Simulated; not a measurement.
The system is GaIr.

```
Ir Ga
1.0
     3.00400    0.00000    0.00000
     0.00000    3.00400    0.00000
     0.00000    0.00000    3.00400
Ir Ga
1 1
Direct
  0.50000 0.50000 0.50000
  0.00000 0.00000 0.00000
```

* Program: an electronic-structure code
* Task: single point
* Functional: PBE
* Potentials or basis: all-electron LAPW, scalar-relativistic
* Cutoff: 295 eV (chosen from the basis error)
* Basis error allowed: 0.001 eV/atom
* k mesh: 9 × 9 × 9
* Occupations: fermi-dirac, width 0.05 eV
* Spin: no spin polarisation

On this cell: pressure 12.9 GPa; largest force zero by symmetry; band gap on the k mesh none (metal or under the smearing width).

The same run follows on a disturbed copy (atoms moved at random, drawn with an rms of 0.05 Å):

```
Ir Ga
1.0
     3.00400    0.00000    0.00000
     0.00000    3.00400    0.00000
     0.00000    0.00000    3.00400
Ir Ga
1 1
Direct
  0.50663 0.50053 0.48150
  0.99416 0.98472 0.98297
```

What does the disturbed cell give?

The energy (extrapolated to zero smearing) moves by +6.5 meV/atom; pressure 13.3 GPa; largest force 0.428 eV/Å; band gap on the k mesh none (metal or under the smearing width).

Forces on the atoms (eV/Å):
```
Ir  -0.265 -0.335  0.031
Ga   0.265  0.335 -0.031
```

Stress tensor (GPa, compression positive):
```
13.27  0.46 -0.04
 0.46 13.20 -0.05
-0.04 -0.05 13.39
```

Timing: of two timed runs behind this (PBE single point; inputs of 2 atoms), the shorter needed 15 s of wall time and the longer 4 min, on one thread of Arm Neoverse V1. Launch command: `dft run input.yaml --threads 1 --pin off --max-ram 3072MiB --backend cpu --events-out ev --progress --plain --runs-dir out`. The hosts were shared with other jobs. The program was a development build.
